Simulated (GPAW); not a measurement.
**TiAs in GPAW: convergence with smearing width (eV)**

Crystal: TiAs.

```xyz
4
Lattice="3.6802 0.0000 0.0000 -1.8401 3.1871 0.0000 0.0000 0.0000 6.0237" Properties=species:S:1:pos:R:3 pbc="T T T"
As    0.0000    2.1248    1.5059
As    1.8401    1.0624    4.5178
Ti    0.0000    0.0000    0.0000
Ti    0.0000    0.0000    3.0118
```

The cell is a database's computed one.

- Program: GPAW 26.7.0
- Task: convergence study
- Functional: PBE
- Potentials or basis: GPAW PAW data sets (gpaw-data 1.2.1)
- Cutoff: 600 eV
- Basis: pw
- k mesh: 5 × 5 × 3
- Occupations: marzari-vanderbilt, width 0.5 eV
- Spin: no spin polarisation

These are the settings of the first run; the series varies smearing width (eV), with any setting tied to it.

Hardware: 1 thread of Arm Neoverse V1, on a shared host.

```tsv
smearing width (eV)	energy less the tightest run, at zero smearing (meV/atom)	pressure (GPa)	SCF cycles	CPU time (s)	peak memory (GiB)
0.5	-12.40	1.28	11	25	0.18
0.3	-1.80	1.12	12	26	0.17
0.2	0.76	1.04	12	26	0.17
0.15	1.07	1.02	12	26	0.17
0.1	0.68	1.02	12	26	0.17
0.05	-0.16	1.02	11	24	0.17
0.025	-0.06	1.02	11	23	0.18
0.01	0.00	1.02	11	23	0.18
```

Against the tightest run, the energy stays within 1 meV/atom from 0.1 on; the pressure stays within 0.1 GPa from 0.3 on. Narrower smearing needs a denser k mesh, so at a fixed mesh the narrowest width isn't the most accurate. The tightest run that finished is the yardstick and may itself not be fully converged.

Caveat, for the tightest run too: the k mesh is coarse (spacing up to 0.39 Å⁻¹), so the values aren't converged; this smearing can pin the Fermi level at a band edge.
